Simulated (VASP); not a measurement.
ZrH2: single point with PBE

Crystal: ZrH2.

```
Zr H
1.0
     0.00000    2.40923    2.40923
     2.40923    0.00000    2.40923
     2.40923    2.40923    0.00000
Zr H
1 2
Direct
  0.00000 0.00000 0.00000
  0.25000 0.25000 0.25000
  0.75000 0.75000 0.75000
```

The cell is a database's computed one.

```json
{"Program": "VASP 6.6.1", "Task": "single point", "Functional": "PBE", "Potentials or basis": "VASP PAW PBE potentials, release 64 (Zr_sv_GW, H_GW)", "Cutoff": "400 eV", "k mesh": "5 × 5 × 5", "Occupations": "gaussian, width 0.02 eV", "Spin": "no spin polarisation", "Further INCAR settings": "ALGO = Fast; EDIFF = 1e-06"}
```

| Quantity | Value |
| --- | --- |
| Pressure | -2.1 GPa |
| Band gap on the k mesh | none (metal or under the smearing width) |

Levels at points of the mesh, in eV from the Fermi level:
```
           k point  band 3  band 4  band 5  band 6  band 7  band 8  band 9  band 10  band 11
(0.00, 0.00, 0.00)  -27.10  -27.10   -9.66   -1.46   -0.35   -0.35   -0.35     2.19     2.19
```

It took 21 s on 1 thread of Intel(R) Xeon(R) Platinum 8175M CPU @ 2.50GHz (Skylake/Cascade Lake), with other jobs on the host, peak memory 0.14 GiB.

Caveat: the k mesh is coarse (spacing up to 0.45 Å⁻¹), so the values aren't converged.
